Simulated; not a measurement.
A plane-wave DFT run (scalar-relativistic PAW potentials unless the input names others): input and command.

```yaml
crystal:
  lattice:
    - [-4.1503387815, 4.1503387815, 4.1503387815]
    - [4.1503387815, -4.1503387815, 4.1503387815]
    - [4.1503387815, 4.1503387815, -4.1503387815]
  atoms:
    - { symbol: Sr, position: [-0.0040034948, 0.4919930104, 0.4959965052] }
    - { symbol: Sr, position: [0.4732444715, -0.0217118591, 0.4732444715] }
    - { symbol: Sr, position: [0.4959965052, 0.4919930104, -0.0040034948] }
    - { symbol: Sr, position: [0.0050436694, -0.0217118591, 0.0050436694] }
    - { symbol: Hf, position: [0.5111665237, 0.5223330475, 0.5111665237] }
    - { symbol: Hf, position: [-0.0151500573, -0.0190783381, 0.4960717191] }
    - { symbol: Hf, position: [-0.0013391526, 0.4973216948, -0.0013391526] }
    - { symbol: Hf, position: [0.4960717191, -0.0190783381, -0.0151500573] }
    - { symbol: O, position: [0.7495821374, 0.7125275389, 0.4629454015] }
    - { symbol: O, position: [0.7469047638, 0.272911065, 0.0260063013] }
    - { symbol: O, position: [0.2563782385, 0.7728383553, 0.0164601168] }
    - { symbol: O, position: [0.4629454015, 0.7125275389, 0.7495821374] }
    - { symbol: O, position: [0.0260063013, 0.272911065, 0.7469047638] }
    - { symbol: O, position: [0.0164601168, 0.7728383553, 0.2563782385] }
    - { symbol: O, position: [0.3477493706, 0.1954987412, 0.3477493706] }
    - { symbol: O, position: [0.2640608219, 0.5261028359, 0.2640608219] }
    - { symbol: O, position: [0.765920325, 0.03184065, 0.265920325] }
    - { symbol: O, position: [0.762042014, 0.5261028359, 0.762042014] }
    - { symbol: O, position: [0.265920325, 0.03184065, 0.765920325] }
total_charge: 2
basis:
  ecutwfc: 420
kpoints:
  Mp_grid: { grid: [4, 4, 4] }
hamiltonian:
  xc: pbe
scf:
  occupations: { method: gaussian, width: 0.05 }
  max_iter: 100
output:
  forces: true
  eigenvalues: true
  stress: true
```

```bash
dft run input.yaml --threads 4 --pin off --max-ram 9216MiB --backend cpu --events-out ev --progress --plain --runs-dir out
```

**Question.** Will this input run?

**Answer.** The program refuses it, because of a misspelt key (the key kpoints.mp_grid typed as Mp_grid). With the key spelt rightly it is accepted.

Abridged log:
```
Error: YAML parse error: error: line 30 column 3: unknown field `Mp_grid`, expected one of mp_grid, list, band_path, initial_grid, further_shifts
  --> <input>:30:3
   |
28 |   ecutwfc: 420
29 | kpoints:
30 |   Mp_grid: { grid: [4, 4, 4] }
   |   ^ unknown field `Mp_grid`, expected one of mp_grid, list, band_path, initial_grid, further_shifts
31 | hamiltonian:
32 |   xc: pbe
   |
```